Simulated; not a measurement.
ZnCdSe2: the effect of exact exchange

ZnCdSe2:

```xyz
4
Lattice="4.1505 0.0000 0.0000 0.0000 4.1505 0.0000 0.0000 0.0000 5.9620" Properties=species:S:1:pos:R:3 pbc="T T T"
Cd    0.0000    0.0000    0.0000
Se    2.0752    0.0000    1.6331
Se    0.0000    2.0752    4.3289
Zn    2.0752    2.0752    2.9810
```

The cell comes from a database or a generator and needn't be the stable form of this composition.

Alike in all runs:

| Property | Result |
| --- | --- |
| Program | unnamed code |
| Task | single point |
| Functional | HSE06 form with a typed share of exact exchange |
| Potentials or basis | built-in PAW |
| Cutoff | 420 eV (not typed: the program's choice for these potentials) |
| k mesh | 4 × 4 × 3 |
| Occupations | fermi-dirac, width 0.05 eV |
| Spin | no spin polarisation |

Question: One run gave: gap on the mesh 1.82 eV; pressure 0.6 GPa; largest force 0.10 eV/Å. Which exact exchange did it use?
A. 0.25
B. 0.3
C. 0.1
D. 0.4
E. 0.05

Answer: A.

```csv
exact exchange,gap on the mesh (eV),pressure (GPa),largest force (eV/Å)
0.05,0.98,1.5,0.04
0.1,1.18,1.3,0.06
0.15,1.39,1.0,0.07
0.2,1.60,0.8,0.08
0.25,1.82,0.6,0.10
0.3,2.04,0.4,0.11
0.4,2.50,0.1,0.13
0.5,2.97,-0.3,0.16
```

Caveats: odd divisions of the mesh miss points on the zone boundary, where band edges often lie, so the gap on the mesh can be too wide; the PAW data sets come from PBE, with cores solved anew for the run's functional, which leaves a small shift of forces and pressure; the thresholds are loose for stress.

Run times: 8 timed runs behind this (inputs of 4 atoms) took 52 to 86 s of wall time each (median 76 s), on 2 threads of Intel Xeon at 2.7 GHz. Launch command: `dft run input.yaml --threads 2 --pin off --max-ram 5632MiB --backend cpu --events-out ev --progress --plain --runs-dir out`. The hosts were shared with other jobs. The program was a development build.
